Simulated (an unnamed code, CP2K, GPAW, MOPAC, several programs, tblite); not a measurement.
What each method gives for IrCl₃ (C2/m)

An 8-atom cell of IrCl₃ (C2/m) from a materials database, relaxed with r2SCAN+rVV10 in the unnamed code, was computed with several methods. The symmetry is C2/m (No. 12, monoclinic); conventional cell a = 6.029 Å, b = 10.449 Å, c = 5.939 Å, β = 108.7°, 22.14 Å³ an atom. Ir is surrounded by 6 Cl at 2.35 Å; Cl is surrounded by 2 Ir at 2.35 Å. Calculated for a static, non-magnetic cell.

```cif
data_structure
_symmetry_space_group_name_H-M 'C2/m'
_symmetry_Int_Tables_number 12
_cell_length_a 6.0289
_cell_length_b 10.4487
_cell_length_c 5.9386
_cell_angle_alpha 90.000
_cell_angle_beta 108.731
_cell_angle_gamma 90.000
_cell_volume 354.28
loop_
_atom_site_label
_atom_site_type_symbol
_atom_site_symmetry_multiplicity
_atom_site_Wyckoff_symbol
_atom_site_fract_x
_atom_site_fract_y
_atom_site_fract_z
_atom_site_occupancy
Ir1 Ir 4 g 0.50000 0.33342 0.00000 1
Cl1 Cl 8 j 0.24740 0.32513 0.23015 1
Cl2 Cl 4 i 0.77746 0.00000 0.76817 1
```

Gaps and times are for a single point on this cell; volume and bulk modulus come from each method's own relaxation or energy curve at fixed shape, which is too stiff where a cell has free coordinates or axes. Times are rough, from shared hosts (Arm Neoverse V1), and each method has its own mesh and cell size. A double dagger marks a value from a curve with shape and coordinates held. PM7 (MOPAC), GFN1-xTB (tblite), GFN2-xTB (tblite) treat a cluster of cells at its zone centre, which samples few k points: where these miss a band edge, the gap comes out too large for that reason alone. Gaps from k meshes are read at a limited set of points (mesh, symmetry points, PBE's band edges), so each method's own least gap may be somewhat smaller. xTB and the PM methods were fitted mostly to molecules, and can miss a solid's gap by electronvolts. Minimal bases can be far off for gaps. Curves at held shape can't give the bulk modulus of a layered or molecular crystal, so none is listed. GLLB-SC's gap includes the derivative discontinuity. d marks a direct gap, i an indirect one (no mark: not told apart), a dash a value that wasn't computed or didn't pass its checks.

| method | kind | gap (eV) | own volume (Å³/atom) | bulk modulus (GPa) | atoms computed | processor time |
| --- | --- | --- | --- | --- | --- | --- |
| light PBE (260 eV and a coarse mesh) | light plane-wave | 1.80 i | – | – | 8 | 2.7 s |
| GFN1-xTB (tblite) | tight binding | 1.91 | 22.95‡ | – | 64 | – |
| GFN2-xTB (tblite) | tight binding | 1.60 | 23.15‡ | – | 64 | – |
| PBE/SZV (CP2K) | small basis | 1.91 i | – | – | 8 | – |
| PBE | semilocal | 1.79 i | – | – | 8 | 24 s |
| PBE/DZVP (CP2K) | small basis | 1.80 i | 22.81‡ | – | 8 | – |
| PM7 (MOPAC) | semi-empirical | 5.42 | 21.92‡ | – | 64 | – |
| r2SCAN | semilocal | 2.18 i | – | – | 8 | 57 s |
| GLLB-SC (GPAW) | model potential | 3.07 | – | – | 8 | – |

Against r2SCAN (2.18 eV) and with closed or daggered gaps left aside, the nearest gap at the points sampled is that of GFN1-xTB (tblite) (-0.27 eV) and the farthest that of PM7 (MOPAC) (+3.24 eV). r2SCAN is only a yardstick of convenience: semilocal gaps usually lie below measured ones, which GLLB-SC and hybrids aim to mend.

Runs without a result: PM6 (MOPAC) (single point, out of time).

No spin-orbit coupling is included; it can move band edges with weight on the heavy atoms by tenths of an eV.
